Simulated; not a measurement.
Wanted: the native input for a run.

```
Task                : single point
Functional          : PBE
Potentials or basis : built-in PAW
Cutoff              : 420 eV (not typed: the program's choice for these potentials)
k mesh              : 8 × 8 × 8
Occupations         : fermi-dirac, width 0.05 eV
Spin                : collinear spin, random start
Starting moments    : [0.0, 0.0, 0.0, -0.87, 2.32] μB
```

The system is BaMn2Sb2.

```
Ba Sb Mn
1.0
    -2.26515    2.26515    6.47191
     2.26515   -2.26515    6.47191
     2.26515    2.26515   -6.47191
Ba Sb Mn
1 2 2
Direct
  0.00000 0.00000 0.00000
  0.36377 0.36377 0.00000
  0.63623 0.63623 0.00000
  0.25000 0.75000 0.50000
  0.75000 0.25000 0.50000
```

The cell is a database's computed one.

The input as run:

input.yaml

```yaml
crystal:
  lattice:
    - [-2.265153, 2.265153, 6.471912]
    - [2.265153, -2.265153, 6.471912]
    - [2.265153, 2.265153, -6.471912]
  atoms:
    - { symbol: Ba, position: [0.0, 0.0, 0.0] }
    - { symbol: Sb, position: [0.363767, 0.363767, 0.0] }
    - { symbol: Sb, position: [0.636233, 0.636233, 0.0] }
    - { symbol: Mn, position: [0.25, 0.75, 0.5], spin: -0.87 }
    - { symbol: Mn, position: [0.75, 0.25, 0.5], spin: 2.32 }
hamiltonian:
  xc: pbe
  pseudopotentials: { kind: paw }
magnetization:
  spin_polarized: true
kpoints:
  mp_grid: { grid: [8, 8, 8] }
scf:
  occupations: { method: fermi_dirac, width: 0.05 }
output:
  forces: true
  stress: true
  eigenvalues: true
```

Potentials or basis: built-in PAW.

Launch:

```sh
$ dft run input.yaml --threads 2 --pin off --max-ram 5632MiB --backend cpu --events-out ev --progress --plain --runs-dir out
```

It gave:

```
Pressure               : 0.2 GPa
Largest force          : 0.029 eV/Å
Band gap on the k mesh : none (metal or under the smearing width)
Net moment             : 0.00 μB per cell
Absolute moment        : 8.24 μB per cell
Site moments           : Ba -0.00; Sb -0.00; Mn -3.67, +3.67 μB
```

Wall time 57 s on 2 threads of Arm Neoverse V2, with other jobs on the host, peak memory 0.76 GiB.
